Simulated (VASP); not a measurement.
## CaF2: relaxation of cell and atoms with vdW-DF-cx

CaF2:

```
Ca F
1.0
     3.74957    0.00000    0.00000
     0.00000    3.74957    0.00000
     0.00000    0.00000    3.02289
Ca F
1 2
Direct
  0.00000 0.00000 0.50000
  0.50000 0.00000 0.00000
  0.00000 0.50000 0.00000
```

The cell comes from a database or a generator and needn't be the stable form of this composition.

```yaml
Program: VASP 6.6.1
Task: relaxation of cell and atoms
Functional: vdW-DF-cx
Potentials_or_basis: VASP PAW PBE potentials, release 64 (Ca_sv, F)
Cutoff: 600 eV
k_mesh: 7 × 7 × 9
Occupations: fermi-dirac, width 0.05 eV
Spin: no spin polarisation
Further_INCAR_settings: ALGO = Fast; EDIFF = 1e-07; IBRION = 2; EDIFFG = -0.005; NSW = 60; ISIF = 3
```

The relaxed volume is 13.66 Å³/atom. The relaxed cell is a = 3.704 Å, b = 3.704 Å, c = 2.986 Å, α = 90.00°, β = 90.00°, γ = 90.00°, the space group after relaxing (to 0.05 Å) is P4/mmm (No. 123) and the energy gained by relaxing is 4.4 meV/atom. The ionic steps are 7 and the pressure after relaxing is 0.0 GPa. The band gap on the k mesh is 5.26 eV, indirect (least direct gap 5.81 eV).

The path:
| step | energy change (eV) | largest force (eV/Å) | pressure (GPa) | volume (Å³) |
| --- | --- | --- | --- | --- |
| 1 | 0.0000 | 0.0000 | -2.70 | 42.50 |
| 2 | -0.0132 | 0.0000 | -0.13 | 41.05 |
| 3 | -0.0132 | 0.0000 | -0.01 | 40.99 |
| 4 | -0.0132 | 0.0000 | 0.04 | 40.96 |
| 5 | -0.0132 | 0.0000 | 0.06 | 40.95 |
| 6 | -0.0133 | 0.0000 | 0.05 | 40.95 |
| 7 | -0.0133 | 0.0000 | 0.00 | 40.98 |

Final structure:
```
Ca F
1.0
     3.70442    0.00000    0.00000
     0.00000    3.70442    0.00000
     0.00000    0.00000    2.98622
Ca F
1 2
Direct
  0.00000 0.00000 0.50000
  0.50000 0.00000 0.00000
  0.00000 0.50000 0.00000
```

Levels at points of the mesh, in eV from the valence-band top:
| k point | band 10 | band 11 | band 12 | band 13 | band 14 | band 15 |
| --- | --- | --- | --- | --- | --- | --- |
| (0.00, 0.00, 0.00) | -1.05 | -0.55 | -0.55 | 5.26 | 6.88 | 7.83 |

Run time: 3.2 min on 1 thread of Intel(R) Xeon(R) 6975P-C (Granite Rapids), with other jobs on the host, peak memory 0.35 GiB.

Caveat: the PAW data sets were made with another functional, which shifts forces and pressure a little; an odd mesh through Γ misses points on the zone boundary, where band edges often lie.
